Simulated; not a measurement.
# ScHO$_{2}$: what symmetry allows forces and stress to be

```yaml
crystal:
  lattice:
    - [1.60272, 0.92533, 4.42408]
    - [-1.60272, 0.92533, 4.42408]
    - [0.00000, -1.85066, 4.42408]
  atoms:
    - { symbol: Sc, position: [0.00000, 0.00000, 0.00000] }
    - { symbol: H, position: [0.50000, 0.50000, 0.50000] }
    - { symbol: O, position: [0.57409, 0.57409, 0.57409] }
    - { symbol: O, position: [0.42591, 0.42591, 0.42591] }
```

Method: DFT PBE, scalar-relativistic, plane waves, PAW.

Plane waves to 420 eV, a k mesh through Γ of 9×9×9 on the computed 4-atom cell and Gaussian smearing (0.02 eV); no spin polarisation.

This distorted cell has space group R-3m, with 12 operations.

Question: Without a calculation: in which directions can each atom feel a force?

Answer: A force must be left unchanged by every operation that keeps its atom in place, so it lies in the space that those operations leave fixed. Atoms that the group maps onto each other feel forces of one size.
```
atom site symmetry operations at the site equivalent to atom allowed force (Cartesian)
 Sc1            -3m                      12                   1                       none
  H2            -3m                      12                   2                       none
  O3             3m                       6                   3   along (0.00, 0.00, 1.00)
  O4             3m                       6                   3   along (0.00, 0.00, 1.00)
```

That leaves 1 independent force component of 12. A relaxation in this cell that keeps the symmetry moves the atoms in these directions alone.

Question: And the stress tensor?

Answer: It must be invariant under the point group, which leaves 2 independent components: yz, xz, xy vanish; xx = yy.

Question: Do the computed values obey this?

Answer: Yes. Forces (eV/Å):
```
Sc1   0.000   0.000   0.000
H2    0.000   0.000   0.000
O3    0.000   0.000  12.880
O4    0.000   0.000 -12.880
```

Stress (GPa, compression positive, xx yy zz yz xz xy): -6.95 -6.95 68.03 0.00 0.00 0.00. The program imposes the same operations on density, forces and stress, so this confirms the analysis and is no independent test of the calculation.

Time and hardware: the PBE single point behind this (4 atoms in its input) needed 2.7 s of wall time on one thread (processor not recorded). Launch command: `dft run input.yaml --threads 1 --pin off --max-ram 1331MiB --backend cpu --events-out ev --progress --plain --runs-dir out`. The program was a development build.
